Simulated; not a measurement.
IrO2:

```
Ir O
1.0
     4.90337    0.00000    0.00000
     0.00000    4.90337    0.00000
     0.00000    0.00000    4.90337
Ir O
4 8
Direct
  0.00000 0.00000 0.00000
  0.00000 0.50000 0.50000
  0.50000 0.00000 0.50000
  0.50000 0.50000 0.00000
  0.34987 0.34987 0.34987
  0.65013 0.84987 0.15013
  0.15013 0.65013 0.84987
  0.84987 0.15013 0.65013
  0.65013 0.65013 0.65013
  0.34987 0.15013 0.84987
  0.84987 0.34987 0.15013
  0.15013 0.84987 0.34987
```

Measurements of this composition are mostly on another form, of space group No. 136.

Base run:

| Quantity | Value |
| --- | --- |
| Program | unnamed code |
| Functional | PBEsol |
| Potentials or basis | built-in PAW |
| Cutoff | 420 eV (not typed: the program's choice for these potentials) |
| k mesh | 5 × 5 × 5 |
| Occupations | fermi-dirac, width 0.05 eV |
| Spin | no spin polarisation |
| Hubbard terms | Ir d U = 3 eV |

Its results: band gap on the k mesh none (metal or under the smearing width); pressure -6.6 GPa; largest force 0.029 eV/Å.

Question: The run is repeated on the same cell with these changes: hubbard terms from Ir d U = 3 eV to Ir d U = 2 eV. What comes out?

Answer: Band gap on the k mesh none (metal or under the smearing width); pressure -7.3 GPa; largest force 0.013 eV/Å.

Caveats: U without spin polarisation on a metal has little footing; the PAW data sets come from PBE, with cores solved anew for the run's functional, which leaves a small shift of forces and pressure.

Run times: of two timed runs behind this (PBEsol+U single point; inputs of 12 atoms), the shorter took 2.9 s of wall time and the longer 3 s, on 4 threads of Arm Neoverse V1. Launch command: `dft run input.yaml --threads 4 --pin off --max-ram 11264MiB --backend cpu --events-out ev --progress --plain --runs-dir out`. The hosts were shared, and the program was a development build.
